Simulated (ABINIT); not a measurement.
TiS2, 3 atoms in the cell. The typed cell holds 3 atoms: a = 3.426 Å, b = 3.426 Å, c = 8.722 Å, α = 100.92°, β = 100.92°, γ = 60.02°. The cell comes from a database or a generator and needn't be the stable form of this composition. The cell isn't the ideal one: atoms moved at random.

* Program: ABINIT 10.8.3 (patched build)
* Task: single point
* Functional: LDA
* Potentials or basis: HGH LDA
* Cutoff: 871 eV
* k mesh: 7 × 7 × 2
* Occupations: fermi-dirac, width 0.05 eV
* Spin: no spin polarisation

Potentials or basis: HGH LDA.

Run with:

```sh
$ abinit run.abi > log 2>&1
```

Hardware: 1 thread of Arm Neoverse V1, on a shared host.

Question: Estimate the wall time of this run.

Answer: It took 2.5 min on 1 thread of Arm Neoverse V1 (shared host), peak memory 0.12 GiB. Counts: scf iterations 18, mpi ranks 1, k points 50, bands 12, plane waves 5064.
